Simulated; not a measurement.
# SiOs: stiffness from strained cells, part 2 of 2

How stiff is the crystal, and how unevenly? Runs: cell and atoms relaxed (PAW); reference run (PAW and LAPW).

DFT PBEsol.

## Step 4: Reference run, LAPW

Contents of input.yaml:

```yaml
crystal:
  lattice:
    - [2.93453199298, 0.0, 0.0]
    - [0.0, 2.93453199298, 0.0]
    - [0.0, 0.0, 2.93453199298]
  atoms:
    - { symbol: Si, position: [0.5, 0.5, 0.5] }
    - { symbol: Os, position: [0.0, 0.0, 0.0] }
kpoints:
  mp_grid: { grid: [14, 14, 14] }
scf:
  occupations: { method: fermi_dirac, width: 0.1 }
hamiltonian:
  xc: pbesol
  pseudopotentials: { kind: all_electron, lapw: { basis_error: 0.0005 } }
elastic:
  mode: relaxed_ion
  stencil: two_point
  amplitude: 0.005
```

Command:

```console
$ dft run input.yaml --threads 1 --pin off --max-ram 2048MiB --backend cpu --events-out ev --progress --plain --runs-dir out
```

Output:

```text
LAPW: plane waves up to 8.863 Å⁻¹, error target 5.0e-4 eV per atom; small_component_spin mean_spin; Si in spheres of 1.095 Å, 12 of its electrons in bands, Dirac shells []; Os in spheres of 1.370 Å, 40 of its electrons in bands, Dirac shells [] (how accurate: hamiltonian.pseudopotentials.lapw.basis_error, Limitations)
Engine: dft
Pseudopotentials: kind: all_electron
Pseudopotential: Si, LAPW, valence charge 12, lapw/all_electron/scalar/gaussian/Si, Koelling and Harmon's equation, gaussian nucleus
Pseudopotential: Os, LAPW, valence charge 40, lapw/all_electron/scalar/gaussian/Os, Koelling and Harmon's equation, gaussian nucleus
Functional definition: PBEsol
  exchange = pbesol_x
  correlation = pbesol_c
Crystal: 2 atoms, lattice volume = 25.271 Å³
Basis set: ecut = 299.27267147869384 eV, 305 PW (Γ), exchange–correlation at level 2
Bands: 32, of which v1, the nominal top of the filled ones, is band 26 counted from 1 (25 counted from 0)
Symmetry: 48 space group operations
Space group: Pm-3m (ITA 221), of the structure as read, at distance tolerance 2.9e-5 Å
k-points: 120 of 2744
Non-local potential: Si, projectors of the file, none
Non-local potential: Os, projectors of the file, none
Initial density: superposition of atomic densities (chi_scale 0.1, normalization cell, long waves kept (reshape's long-wave potential 0.00 eV rms))
Initial wavefunctions: plane waves of lowest kinetic energy (no species holds an atomic orbital)
Functional: x = pbesol(κ = 0.804, μ = 0.12345679012345678), c = pbesol(β = 0.046)
iter 1 solved again at ethr=1.85e-4 eV; its pass at ethr=1.00e-1 eV (dr2=9.64e-2 eV) is discarded
SCF iter   1: F=—  HF=-477171.362152 eV  |F-HF|=—  |Δ(HF+E_count)|=         —  Δρ=2.55e-2  dr2=9.65e-2  ethr=1.85e-4  ⟨swp⟩=2.9  Hψ=25140  notcnv=0
preconditioner: auto → Kerker (q_TF=auto, 3.077 Å⁻¹)  [metal: Δε(μ)=0.074 eV  Ē_g=11.604 eV  σ=0.100 eV  W_gap=0.18  n_scr=18 (ndim 8)  ℏωp=25.6 eV  f_vac=0.000  D(μ)=0.33/eV (n_scr^D=0)]
SCF iter   2: F=—  HF=-477171.277126 eV  |F-HF|=—  |Δ(HF+E_count)|=   8.50e-2  Δρ=1.89e-2  dr2=1.11e-1  ethr=1.85e-4  ⟨swp⟩=2.0  Hψ=10850  notcnv=0
SCF iter   3: F=—  HF=-477171.242136 eV  |F-HF|=—  |Δ(HF+E_count)|=   3.50e-2  Δρ=9.42e-3  dr2=1.81e-2  ethr=1.85e-4  ⟨swp⟩=2.0  Hψ=11150  notcnv=0
SCF iter   4: F=—  HF=-477171.232475 eV  |F-HF|=—  |Δ(HF+E_count)|=   9.66e-3  Δρ=4.17e-3  dr2=5.54e-3  ethr=3.49e-5  ⟨swp⟩=2.0  Hψ=10826  notcnv=0
iter 5 solved again at ethr=4.12e-7 eV; its pass at ethr=1.07e-5 eV (dr2=2.14e-4 eV) is discarded
SCF iter   5: F=—  HF=-477171.232182 eV  |F-HF|=—  |Δ(HF+E_count)|=         —  Δρ=7.82e-4  dr2=2.13e-4  ethr=4.12e-7  ⟨swp⟩=2.0  Hψ=18650  notcnv=0
the basis was enlarged: its passes take 1.5 MiB over the memory plan, 1 of 1 planned eigensolver slots
SCF iter   6: F=—  HF=-477171.231910 eV  |F-HF|=—  |Δ(HF+E_count)|=   2.71e-4  Δρ=3.93e-4  dr2=3.62e-5  ethr=4.11e-7  ⟨swp⟩=2.0  Hψ=10827  notcnv=0
SCF iter   7: F=—  HF=-477171.231897 eV  |F-HF|=—  |Δ(HF+E_count)|=   1.35e-5  Δρ=2.06e-4  dr2=1.07e-5  ethr=6.95e-8  ⟨swp⟩=2.0  Hψ=10827  notcnv=0
SCF iter   8: F=—  HF=-477171.231896 eV  |F-HF|=—  |Δ(HF+E_count)|=   1.44e-6  Δρ=4.27e-5  dr2=3.45e-7  ethr=2.06e-8  ⟨swp⟩=2.0  Hψ=10827  notcnv=0
SCF iter   9: F=—  HF=-477171.231896 eV  |F-HF|=—  |Δ(HF+E_count)|=   2.93e-8  Δρ=1.22e-5  dr2=3.66e-8  ethr=6.64e-10  ⟨swp⟩=2.0  Hψ=10827  notcnv=0
SCF iter  10: F=—  HF=-477171.231896 eV  |F-HF|=—  |Δ(HF+E_count)|=   2.15e-9  Δρ=3.02e-6  dr2=2.50e-9  ethr=7.05e-11  ⟨swp⟩=2.0  Hψ=10827  notcnv=0
SCF iter  11: F=—  HF=-477171.231896 eV  |F-HF|=—  |Δ(HF+E_count)|=  2.33e-10  Δρ=5.79e-7  dr2=5.27e-11  ethr=4.93e-12 (applied; sched 4.81e-12)  ⟨swp⟩=2.0  Hψ=10827  notcnv=0
SCF iter  12: F=—  HF=-477171.231896 eV  |F-HF|=—  |Δ(HF+E_count)|=  8.73e-10  Δρ=2.41e-7  dr2=1.40e-11  ethr=4.93e-12 (applied; sched 1.00e-12)  ⟨swp⟩=2.0  Hψ=10827  notcnv=0
SCF iter  13: F=—  HF=-477171.231896 eV  |F-HF|=—  |Δ(HF+E_count)|=  4.66e-10  Δρ=4.37e-8  dr2=3.26e-13  ethr=4.93e-12 (applied; sched 1.00e-12)  ⟨swp⟩=2.0  Hψ=10827  notcnv=0
SCF iter  14: F=-477171.231896 eV  HF=-477171.231896 eV  |F-HF|=4.66e-10  |Δ(HF+E_count)|=  3.49e-10  Δρ=1.55e-8  dr2=2.52e-14  ethr=4.93e-12 (applied; sched 1.00e-12)  ⟨swp⟩=2.0  Hψ=10827  notcnv=0
SCF 1 converged in 14 iterations: F = -477171.231896 eV  dr2 = 2.52e-14
Crystal: 2 atoms, lattice volume = 25.144 Å³
Basis set: ecut = 300.27442217386056 eV, 305 PW (Γ), exchange–correlation at level 2
Symmetry: 16 space group operations
k-points: 288 of 2744
Initial density: handed on by an earlier stage of this run
Initial wavefunctions: plane waves of lowest kinetic energy (no species holds an atomic orbital; no wavefunctions were taken with the density)
iter 1 solved again at ethr=1.38e-7 eV; its pass at ethr=1.00e-1 eV (dr2=7.20e-5 eV) is discarded
SCF iter   1: F=—  HF=-477171.230721 eV  |F-HF|=—  |Δ(HF+E_count)|=         —  Δρ=4.49e-4  dr2=7.28e-5  ethr=1.38e-7  ⟨swp⟩=4.9  Hψ=74765  notcnv=0
preconditioner: auto → Kerker (q_TF=auto, 3.080 Å⁻¹)  [metal: Δε(μ)=0.022 eV  Ē_g=11.584 eV  σ=0.100 eV  W_gap=0.05  n_scr=18 (ndim 8)  ℏωp=25.7 eV  f_vac=0.000  D(μ)=0.35/eV (n_scr^D=0)]
SCF iter   2: F=—  HF=-477171.230695 eV  |F-HF|=—  |Δ(HF+E_count)|=   2.63e-5  Δρ=2.85e-4  dr2=3.09e-5  ethr=1.38e-7  ⟨swp⟩=2.0  Hψ=25981  notcnv=0
SCF iter   3: F=—  HF=-477171.230683 eV  |F-HF|=—  |Δ(HF+E_count)|=   1.12e-5  Δρ=1.24e-4  dr2=6.41e-6  ethr=5.94e-8  ⟨swp⟩=2.1  Hψ=26002  notcnv=0
SCF iter   4: F=—  HF=-477171.230681 eV  |F-HF|=—  |Δ(HF+E_count)|=   2.12e-6  Δρ=5.89e-5  dr2=1.42e-6  ethr=1.23e-8  ⟨swp⟩=2.0  Hψ=25981  notcnv=0
iter 5 solved again at ethr=1.40e-10 eV; its pass at ethr=2.73e-9 eV (dr2=7.27e-8 eV) is discarded
SCF iter   5: F=—  HF=-477171.230680 eV  |F-HF|=—  |Δ(HF+E_count)|=   8.42e-7  Δρ=1.38e-5  dr2=7.25e-8  ethr=1.40e-10  ⟨swp⟩=2.0  Hψ=44935  notcnv=0
SCF iter   6: F=—  HF=-477171.230680 eV  |F-HF|=—  |Δ(HF+E_count)|=   2.63e-8  Δρ=5.59e-6  dr2=6.61e-9  ethr=1.39e-10  ⟨swp⟩=2.7  Hψ=26261  notcnv=0
SCF iter   7: F=—  HF=-477171.230680 eV  |F-HF|=—  |Δ(HF+E_count)|=   3.14e-9  Δρ=2.69e-6  dr2=1.60e-9  ethr=1.27e-11  ⟨swp⟩=2.0  Hψ=25982  notcnv=0
SCF iter   8: F=—  HF=-477171.230680 eV  |F-HF|=—  |Δ(HF+E_count)|=   1.63e-9  Δρ=3.35e-7  dr2=2.58e-11  ethr=4.93e-12 (applied; sched 3.07e-12)  ⟨swp⟩=2.1  Hψ=26000  notcnv=0
SCF iter   9: F=—  HF=-477171.230680 eV  |F-HF|=—  |Δ(HF+E_count)|=  4.66e-10  Δρ=1.13e-7  dr2=2.30e-12  ethr=4.93e-12 (applied; sched 1.00e-12)  ⟨swp⟩=2.0  Hψ=25981  notcnv=0
SCF iter  10: F=—  HF=-477171.230680 eV  |F-HF|=—  |Δ(HF+E_count)|=  3.49e-10  Δρ=4.18e-8  dr2=4.68e-13  ethr=4.93e-12 (applied; sched 1.00e-12)  ⟨swp⟩=2.0  Hψ=25981  notcnv=0
SCF iter  11: F=-477171.230680 eV  HF=-477171.230680 eV  |F-HF|=5.82e-11  |Δ(HF+E_count)|=  9.31e-10  Δρ=1.76e-8  dr2=6.60e-14  ethr=4.93e-12 (applied; sched 1.00e-12)  ⟨swp⟩=2.0  Hψ=25981  notcnv=0
SCF 2 converged in 11 iterations: F = -477171.230680 eV  dr2 = 6.60e-14
Crystal: 2 atoms, lattice volume = 25.397 Å³
Basis set: ecut = 298.2792340826356 eV, 305 PW (Γ), exchange–correlation at level 2
iter 1 solved again at ethr=1.44e-7 eV; its pass at ethr=1.00e-1 eV (dr2=7.48e-5 eV) is discarded
SCF iter   1: F=—  HF=-477171.230787 eV  |F-HF|=—  |Δ(HF+E_count)|=         —  Δρ=4.40e-4  dr2=7.22e-5  ethr=1.44e-7  ⟨swp⟩=4.9  Hψ=74674  notcnv=0
preconditioner: auto → Kerker (q_TF=auto, 3.074 Å⁻¹)  [metal: Δε(μ)=0.041 eV  Ē_g=11.482 eV  σ=0.100 eV  W_gap=0.10  n_scr=18 (ndim 8)  ℏωp=25.5 eV  f_vac=0.000  D(μ)=0.36/eV (n_scr^D=0)]
SCF iter   2: F=—  HF=-477171.230761 eV  |F-HF|=—  |Δ(HF+E_count)|=   2.57e-5  Δρ=2.80e-4  dr2=3.04e-5  ethr=1.39e-7  ⟨swp⟩=2.0  Hψ=25991  notcnv=0
SCF iter   3: F=—  HF=-477171.230750 eV  |F-HF|=—  |Δ(HF+E_count)|=   1.04e-5  Δρ=1.29e-4  dr2=7.15e-6  ethr=5.85e-8  ⟨swp⟩=2.0  Hψ=26003  notcnv=0
SCF iter   4: F=—  HF=-477171.230748 eV  |F-HF|=—  |Δ(HF+E_count)|=   2.72e-6  Δρ=6.20e-5  dr2=1.63e-6  ethr=1.38e-8  ⟨swp⟩=2.0  Hψ=25991  notcnv=0
iter 5 solved again at ethr=1.60e-10 eV; its pass at ethr=3.14e-9 eV (dr2=8.31e-8 eV) is discarded
SCF iter   5: F=—  HF=-477171.230747 eV  |F-HF|=—  |Δ(HF+E_count)|=   8.02e-7  Δρ=1.43e-5  dr2=8.28e-8  ethr=1.60e-10  ⟨swp⟩=2.0  Hψ=44965  notcnv=0
SCF iter   6: F=—  HF=-477171.230747 eV  |F-HF|=—  |Δ(HF+E_count)|=   3.73e-8  Δρ=4.98e-6  dr2=5.64e-9  ethr=1.59e-10  ⟨swp⟩=2.8  Hψ=26385  notcnv=0
SCF iter   7: F=—  HF=-477171.230747 eV  |F-HF|=—  |Δ(HF+E_count)|=   1.11e-9  Δρ=2.61e-6  dr2=1.51e-9  ethr=1.09e-11  ⟨swp⟩=2.0  Hψ=25994  notcnv=0
SCF iter   8: F=—  HF=-477171.230747 eV  |F-HF|=—  |Δ(HF+E_count)|=  5.82e-11  Δρ=4.27e-7  dr2=5.00e-11  ethr=4.94e-12 (applied; sched 2.90e-12)  ⟨swp⟩=2.0  Hψ=25994  notcnv=0
SCF iter   9: F=—  HF=-477171.230747 eV  |F-HF|=—  |Δ(HF+E_count)|=   1.40e-9  Δρ=1.57e-7  dr2=4.04e-12  ethr=4.94e-12 (applied; sched 1.00e-12)  ⟨swp⟩=2.0  Hψ=25991  notcnv=0
SCF iter  10: F=—  HF=-477171.230747 eV  |F-HF|=—  |Δ(HF+E_count)|=   1.46e-9  Δρ=4.27e-8  dr2=4.63e-13  ethr=4.94e-12 (applied; sched 1.00e-12)  ⟨swp⟩=2.0  Hψ=25991  notcnv=0
SCF iter  11: F=-477171.230747 eV  HF=-477171.230747 eV  |F-HF|=2.33e-10  |Δ(HF+E_count)|=  2.91e-10  Δρ=1.78e-8  dr2=7.66e-14  ethr=4.94e-12 (applied; sched 1.00e-12)  ⟨swp⟩=2.0  Hψ=25991  notcnv=0
SCF 3 converged in 11 iterations: F = -477171.230747 eV  dr2 = 7.66e-14
Crystal: 2 atoms, lattice volume = 25.270 Å³
Basis set: ecut = 299.273918454653 eV, 305 PW (Γ), exchange–correlation at level 2
Symmetry: 8 space group operations
k-points: 456 of 2744
iter 1 solved again at ethr=2.08e-7 eV; its pass at ethr=1.00e-1 eV (dr2=1.08e-4 eV) is discarded
SCF iter   1: F=—  HF=-477171.231737 eV  |F-HF|=—  |Δ(HF+E_count)|=         —  Δρ=6.84e-4  dr2=1.05e-4  ethr=2.08e-7  ⟨swp⟩=4.7  Hψ=116987  notcnv=0
preconditioner: auto → Kerker (q_TF=auto, 3.077 Å⁻¹)  [metal: Δε(μ)=0.003 eV  Ē_g=11.534 eV  σ=0.100 eV  W_gap=0.01  n_scr=18 (ndim 8)  ℏωp=25.6 eV  f_vac=0.000  D(μ)=0.36/eV (n_scr^D=0)]
SCF iter   2: F=—  HF=-477171.231710 eV  |F-HF|=—  |Δ(HF+E_count)|=   2.71e-5  Δρ=4.53e-4  dr2=4.72e-5  ethr=2.03e-7  ⟨swp⟩=2.0  Hψ=41140  notcnv=0
iter 3 solved again at ethr=4.29e-9 eV; its pass at ethr=9.08e-8 eV (dr2=2.23e-6 eV) is discarded
SCF iter   3: F=—  HF=-477171.231692 eV  |F-HF|=—  |Δ(HF+E_count)|=   1.84e-5  Δρ=9.60e-5  dr2=2.22e-6  ethr=4.29e-9  ⟨swp⟩=2.0  Hψ=70860  notcnv=0
SCF iter   4: F=—  HF=-477171.231691 eV  |F-HF|=—  |Δ(HF+E_count)|=   4.54e-7  Δρ=2.04e-5  dr2=1.40e-7  ethr=4.28e-9  ⟨swp⟩=2.2  Hψ=41267  notcnv=0
SCF iter   5: F=—  HF=-477171.231691 eV  |F-HF|=—  |Δ(HF+E_count)|=   2.87e-7  Δρ=7.04e-6  dr2=7.28e-9  ethr=2.70e-10  ⟨swp⟩=2.0  Hψ=41141  notcnv=0
SCF iter   6: F=—  HF=-477171.231691 eV  |F-HF|=—  |Δ(HF+E_count)|=   2.62e-9  Δρ=2.75e-6  dr2=7.69e-10  ethr=1.40e-11  ⟨swp⟩=2.0  Hψ=41142  notcnv=0
SCF iter   7: F=—  HF=-477171.231691 eV  |F-HF|=—  |Δ(HF+E_count)|=   1.80e-9  Δρ=1.30e-6  dr2=1.88e-10  ethr=4.93e-12 (applied; sched 1.48e-12)  ⟨swp⟩=2.0  Hψ=41140  notcnv=0
SCF iter   8: F=—  HF=-477171.231691 eV  |F-HF|=—  |Δ(HF+E_count)|=   1.57e-9  Δρ=2.05e-7  dr2=6.01e-12  ethr=4.93e-12 (applied; sched 1.00e-12)  ⟨swp⟩=2.0  Hψ=41140  notcnv=0
SCF iter   9: F=—  HF=-477171.231691 eV  |F-HF|=—  |Δ(HF+E_count)|=  2.33e-10  Δρ=3.89e-8  dr2=1.81e-13  ethr=4.93e-12 (applied; sched 1.00e-12)  ⟨swp⟩=2.0  Hψ=41140  notcnv=0
SCF iter  10: F=-477171.231691 eV  HF=-477171.231691 eV  |F-HF|=4.07e-10  |Δ(HF+E_count)|=  7.57e-10  Δρ=1.89e-8  dr2=3.32e-14  ethr=4.93e-12 (applied; sched 1.00e-12)  ⟨swp⟩=2.0  Hψ=41140  notcnv=0
SCF 4 converged in 10 iterations: F = -477171.231691 eV  dr2 = 3.32e-14
iter 1 solved again at ethr=2.01e-7 eV; its pass at ethr=1.00e-1 eV (dr2=1.05e-4 eV) is discarded
SCF iter   1: F=—  HF=-477171.231737 eV  |F-HF|=—  |Δ(HF+E_count)|=         —  Δρ=6.84e-4  dr2=1.05e-4  ethr=2.01e-7  ⟨swp⟩=4.7  Hψ=117084  notcnv=0
SCF iter   2: F=—  HF=-477171.231710 eV  |F-HF|=—  |Δ(HF+E_count)|=   2.71e-5  Δρ=4.53e-4  dr2=4.72e-5  ethr=2.01e-7  ⟨swp⟩=2.0  Hψ=41140  notcnv=0
iter 3 solved again at ethr=4.29e-9 eV; its pass at ethr=9.08e-8 eV (dr2=2.23e-6 eV) is discarded
SCF iter   3: F=—  HF=-477171.231692 eV  |F-HF|=—  |Δ(HF+E_count)|=   1.84e-5  Δρ=9.60e-5  dr2=2.22e-6  ethr=4.29e-9  ⟨swp⟩=2.0  Hψ=70859  notcnv=0
SCF iter   4: F=—  HF=-477171.231691 eV  |F-HF|=—  |Δ(HF+E_count)|=   4.56e-7  Δρ=2.04e-5  dr2=1.40e-7  ethr=4.28e-9  ⟨swp⟩=2.2  Hψ=41268  notcnv=0
SCF iter   5: F=—  HF=-477171.231691 eV  |F-HF|=—  |Δ(HF+E_count)|=   2.86e-7  Δρ=7.03e-6  dr2=7.29e-9  ethr=2.70e-10  ⟨swp⟩=2.0  Hψ=41140  notcnv=0
SCF iter   6: F=—  HF=-477171.231691 eV  |F-HF|=—  |Δ(HF+E_count)|=   3.84e-9  Δρ=2.75e-6  dr2=7.69e-10  ethr=1.40e-11  ⟨swp⟩=2.0  Hψ=41143  notcnv=0
SCF iter   7: F=—  HF=-477171.231691 eV  |F-HF|=—  |Δ(HF+E_count)|=  1.75e-10  Δρ=1.29e-6  dr2=1.88e-10  ethr=4.93e-12 (applied; sched 1.48e-12)  ⟨swp⟩=2.0  Hψ=41140  notcnv=0
SCF iter   8: F=—  HF=-477171.231691 eV  |F-HF|=—  |Δ(HF+E_count)|=  4.07e-10  Δρ=2.05e-7  dr2=6.01e-12  ethr=4.93e-12 (applied; sched 1.00e-12)  ⟨swp⟩=2.0  Hψ=41140  notcnv=0
SCF iter   9: F=—  HF=-477171.231691 eV  |F-HF|=—  |Δ(HF+E_count)|=  1.75e-10  Δρ=3.92e-8  dr2=1.83e-13  ethr=4.93e-12 (applied; sched 1.00e-12)  ⟨swp⟩=2.0  Hψ=41140  notcnv=0
SCF iter  10: F=-477171.231691 eV  HF=-477171.231691 eV  |F-HF|=4.66e-10  |Δ(HF+E_count)|=  1.75e-10  Δρ=1.89e-8  dr2=3.38e-14  ethr=4.93e-12 (applied; sched 1.00e-12)  ⟨swp⟩=2.0  Hψ=41140  notcnv=0
SCF 5 converged in 10 iterations: F = -477171.231691 eV  dr2 = 3.38e-14
SCF converged after 14 iterations
Free energy (F): -477171.231896 eV
Harris-Foulkes:  -477171.231896 eV  (|F-HF|=4.66e-10)
Internal energy: -477171.220197 eV  (E = F + TS)
E sigma→0 (E₀):  -477171.226047 eV
Entropy (-TS):   -0.011698 eV (-5.849 meV/atom)
Fermi energy:    25.486631 eV
--- Per-component energies (eV) ---
  E_band       = -3320.318417
  E_kinetic    = 537011.655800
  E_xc         = -9681.598023
  E_electrostatic = -1004501.277974  (all electrons and nuclei)
  E_smearing   = -0.011698  (= −TS)
  E_closure    = 0.000000  (closes the sum)
  E_atoms      = -477152.676461  (free atoms, spherical and without spin; not in F)
  Σ components = -477171.231896   (vs F -477171.231896, Δ=0.00e0)
  Basis errors (estimates in eV, not in F): energy 1.4e-4 per atom: plane waves 1.2e-4 (6.6e-5 summed), levels above the bands 1.0e-39, relativity 1.1e-8, radial functions 2.0e-5, core shells 6.1e-7; eigenvalues (radial functions only) 5.1e-7; not estimated: angular momenta, meshes, grids; target (lapw.basis_error) 5.0e-4; muffin-tin radii Si 1.095 Å, Os 1.370 Å
--- Forces (eV/Å), atoms counted from 1 ---
  atom   1  Si    -0.00000000     0.00000000    -0.00000000
  atom   2  Os    -0.00000000     0.00000000     0.00000000
  max |Σ_I F_I| component: 3.98e-30 eV/Å
--- Stress (GPa, compression-positive) ---
        0.022295      -0.000000       0.000000
       -0.000000       0.022295      -0.000000
        0.000000      -0.000000       0.022295
  P = ⅓ Tr σ = 0.0223 GPa (0.223 kbar)
--- Band table (eV; the first three rows and the last of 120) ---
  k-point 0: bands = ["-241.5497", "-241.5497", "-241.4928", "-241.4928", "-241.4928", "-109.0070", "-65.2966", "-65.2966", "-65.2966", "-60.7479", "-21.3043", "-21.3043", "-21.3043", "-21.2743", "-21.2743", "-21.2743", "-21.2328", "-20.1211", "-20.1211", "-20.1211", "11.2790", "19.7705", "19.7705", "24.8811", "24.8811", "24.8811", "27.6383", "27.6383", "27.6383", "34.8628", "35.3679", "35.3679"]
  k-point 1: bands = ["-241.5497", "-241.5497", "-241.4928", "-241.4928", "-241.4928", "-109.0070", "-65.2967", "-65.2966", "-65.2966", "-60.7473", "-21.3045", "-21.3042", "-21.3042", "-21.2743", "-21.2742", "-21.2742", "-21.2329", "-20.1353", "-20.1199", "-20.1199", "11.3869", "19.7857", "19.8152", "24.5677", "24.5677", "24.9017", "27.2604", "28.0183", "28.0183", "35.0028", "35.0828", "35.8038"]
  k-point 2: bands = ["-241.5497", "-241.5497", "-241.4928", "-241.4928", "-241.4928", "-109.0069", "-65.2970", "-65.2966", "-65.2966", "-60.7456", "-21.3052", "-21.3041", "-21.3041", "-21.2744", "-21.2740", "-21.2740", "-21.2329", "-20.1750", "-20.1165", "-20.1165", "11.7057", "19.7686", "19.9442", "23.9256", "23.9256", "24.9603", "26.4982", "28.8640", "28.8640", "34.1152", "35.2317", "37.2852"]
  k-point 119: bands = ["-241.5497", "-241.5497", "-241.4929", "-241.4929", "-241.4929", "-109.0066", "-65.2980", "-65.2980", "-65.2980", "-60.7134", "-21.3089", "-21.3089", "-21.3089", "-21.2717", "-21.2717", "-21.2717", "-21.2346", "-20.3327", "-20.3327", "-20.3327", "17.8129", "17.8129", "17.8129", "21.8912", "27.0531", "27.0531", "27.6675", "27.6675", "27.6675", "33.1583", "33.1583", "33.1583"]
--- Elastic constants: 2 strain directions × 2 members + reference (group order 48) ---
  dense FFT box of the reference and of every strained cell: 18×18×18
  strains applied: 11, 23; error gains: componentwise 1.00 (the most a stress slope's error grows in a printed constant), spectral 1.73 (1 for all six strains in a standard setting)
  C = ∂σ_k/∂η_j (tension-positive GPa; Voigt order 11 22 33 23 13 12):
       599.536    163.814    163.814     -0.000     -0.000     -0.000
       163.814    599.536    163.814     -0.000     -0.000     -0.000
       163.814    163.814    599.536     -0.000     -0.000     -0.000
        -0.000     -0.000      0.000    103.879     -0.000      0.000
         0.000      0.000     -0.000      0.000    103.879      0.000
        -0.000     -0.000     -0.000      0.000      0.000    103.879
  reference stress σ⁰ (GPa):     -0.022     -0.022     -0.022      0.000      0.000      0.000
  no Pulay correction (none for the plane-wave cutoff is built on LAPW): the batch's stresses and constants are at fixed plane waves
  C* (energy form; C + prestress term) asymmetry max|C*_kj − C*_jk| = 2.842e-14 GPa — a small one proves nothing (zero by symmetry where the batch's group is 432, −43m or m−3m); a large one is finite-difference/SCF noise where every solve meets its electron count
  moduli (Voigt/Reuss/Hill, GPa): K = 309.05/309.05/309.05   G = 149.47/131.37/140.42   E = 365.86   ν = 0.303
  mechanically stable: yes (min eigenvalue of sym C = 103.88 GPa)
  where every solve meets its electron count the energy-path curvature estimates C_jj along a normal strain and C_jj − ¼(σ⁰_aa + σ⁰_bb) along a shear (ab), closely only under elastic.basis: deformed
  strain η (Voigt 11):  stress-route row diagonal C_11 = 599.54 GPa, energy-path curvature d²(F+E_count)/dδ²/Ω₀ = 599.47 GPa
         δ    σ_11 (GPa)             F (eV)   n_scf  n_hpsi   n_pw
    -5.000e-3      -3.0792     -477171.2306805      11  357220    308   relax 0 steps, max|allowed force component| 7.10e-30 eV/Å
     5.000e-3       2.9162     -477171.2307468      11  357358    308   relax 0 steps, max|allowed force component| 1.80e-30 eV/Å
  strain η (Voigt 23):  stress-route row diagonal C_44 = 103.88 GPa, energy-path curvature d²(F+E_count)/dδ²/Ω₀ = 103.79 GPa
         δ    σ_23 (GPa)             F (eV)   n_scf  n_hpsi   n_pw
    -5.000e-3      -0.5194     -477171.2316909      10  522417    308   relax 0 steps, max|allowed force component| 8.38e-31 eV/Å
     5.000e-3       0.5194     -477171.2316909      10  522500    308   relax 0 steps, max|allowed force component| 7.89e-31 eV/Å
```

Wall time 3.8 min (1 thread of Intel Xeon 6975P-C (Granite Rapids), shared host); peak memory 1.5 GiB.

C in GPa (Voigt order xx, yy, zz, yz, xz, xy):

```
599.5 163.8 163.8   0.0   0.0   0.0
163.8 599.5 163.8   0.0   0.0   0.0
163.8 163.8 599.5   0.0   0.0   0.0
  0.0   0.0   0.0 103.9   0.0   0.0
  0.0   0.0   0.0   0.0 103.9   0.0
  0.0   0.0   0.0   0.0   0.0 103.9
```

## Step 5: Side by side

| run | C11 | C12 | C44 | K | G | E | Poisson ratio |
| --- | --- | --- | --- | --- | --- | --- | --- |
| ions relaxed, PAW | 600.6 | 164.2 | 104.0 | 309.7 | 140.6 | 366.4 | 0.303 |
| ions relaxed, LAPW | 599.5 | 163.8 | 103.9 | 309.1 | 140.4 | 365.9 | 0.303 |

Constants and moduli in GPa; K, G and E are Hill averages.

## Step 6: Summary of results

This closing draws on all 2 parts.

| quantity | value |
| --- | --- |
| C11 (PAW) | 601 GPa |
| C12 (PAW) | 164 GPa |
| C44 (PAW) | 104 GPa |
| bulk, shear and Young's modulus | 310, 141, 366 GPa |
| Debye temperature from sound speeds | 442 K |
| universal anisotropy index | 0.69 |

All eigenvalues are positive, so the crystal is mechanically stable; by PAW K = 310 and G = 141 GPa, K/G = 2.20, on the ductile side of Pugh's rough line at 1.75, which was drawn for metals. Young's modulus runs from 281 to 530 GPa with direction. Cautions: frozen-core PAW files fitted under PBE, their cores solved anew for the functional of the run; responses of metals move with mesh and smearing; no spin-orbit coupling on heavy atoms.
